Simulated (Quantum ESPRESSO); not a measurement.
Here is a Quantum ESPRESSO 7.5 calculation.

The input pw.in:

```
&CONTROL
  calculation = 'scf'
  prefix = 'pwscf'
  outdir = './tmp'
  pseudo_dir = './pseudo'
  tprnfor = .true.
  tstress = .true.
  disk_io = 'low'
/
&SYSTEM
  ibrav = 0
  nat = 4
  ntyp = 2
  ecutwfc = 45
  ecutrho = 360
  nbnd = 24
  occupations = 'smearing'
  smearing = 'fd'
  degauss = 0.00367493
/
&ELECTRONS
  conv_thr = 8d-10
  electron_maxstep = 120
  mixing_beta = 0.5
/
ATOMIC_SPECIES
Sc    44.9559 sc_lda_v1.uspp.F.UPF
F     18.9984 f_lda_v1.4.uspp.F.UPF
CELL_PARAMETERS angstrom
   4.0124500000    0.0000000000    0.0000000000
   0.0000000000    4.0124500000    0.0000000000
   0.0000000000    0.0000000000    4.0124500000
ATOMIC_POSITIONS crystal
Sc     0.0000000000    0.0000000000    0.0000000000
F      0.0000000000    0.0000000000    0.5000000000
F      0.0000000000    0.5000000000    0.0000000000
F      0.5000000000    0.0000000000    0.0000000000
K_POINTS automatic
6 6 6 1 1 1
```

scf2.in

```
&CONTROL
  calculation = 'scf'
  prefix = 'pwscf'
  outdir = './tmp'
  pseudo_dir = './pseudo'
  tprnfor = .true.
  tstress = .true.
  disk_io = 'low'
/
&SYSTEM
  ibrav = 0
  nat = 4
  ntyp = 2
  ecutwfc = 45
  ecutrho = 360
  nbnd = 24
  occupations = 'fixed'
/
&ELECTRONS
  conv_thr = 1d-13
  electron_maxstep = 120
  mixing_beta = 0.5
  startingpot = 'file'
  startingwfc = 'file'
/
ATOMIC_SPECIES
Sc    44.9559 sc_lda_v1.uspp.F.UPF
F     18.9984 f_lda_v1.4.uspp.F.UPF
CELL_PARAMETERS angstrom
   4.0124500000    0.0000000000    0.0000000000
   0.0000000000    4.0124500000    0.0000000000
   0.0000000000    0.0000000000    4.0124500000
ATOMIC_POSITIONS crystal
Sc     0.0000000000    0.0000000000    0.0000000000
F      0.0000000000    0.0000000000    0.5000000000
F      0.0000000000    0.5000000000    0.0000000000
F      0.5000000000    0.0000000000    0.0000000000
K_POINTS automatic
6 6 6 1 1 1
```

The input ph.in:

```
dielectric of ScF3
&INPUTPH
  prefix = 'pwscf'
  outdir = './tmp'
  tr2_ph = 1d-18
  fildyn = 'dyn'
  niter_ph = 90
  alpha_mix(1) = 0.7
  epsil = .true.
  trans = .false.
  zeu = .true.
/
0.0000000000 0.0000000000 0.0000000000
```

Potentials or basis: GBRV 1.5 LDA.

The run is started by

```console
$ OMP_NUM_THREADS=1 pw.x -in pw.in > pw.out
$ OMP_NUM_THREADS=1 pw.x -in scf2.in > scf2.out
$ OMP_NUM_THREADS=1 ph.x -in ph.in > ph.out
```

Q: What does it give for the electronic dielectric tensor (diagonal)?

A: 2.26.

Q: Estimate the Born charges (mean of the diagonal).

A: Sc +3.97; F -1.32 e.

Q: Predict the pressure.

A: -3.0 GPa.

Electronic dielectric tensor:
```
2.26 0.00 0.00
0.00 2.26 0.00
0.00 0.00 2.26
```

Time and hardware: the Quantum ESPRESSO run behind this (4 atoms in its input) took 3.5 min (wall time) on one thread of Intel Xeon at 2.5 GHz (Skylake/Cascade Lake). The host was shared with other jobs, which can slow a run.
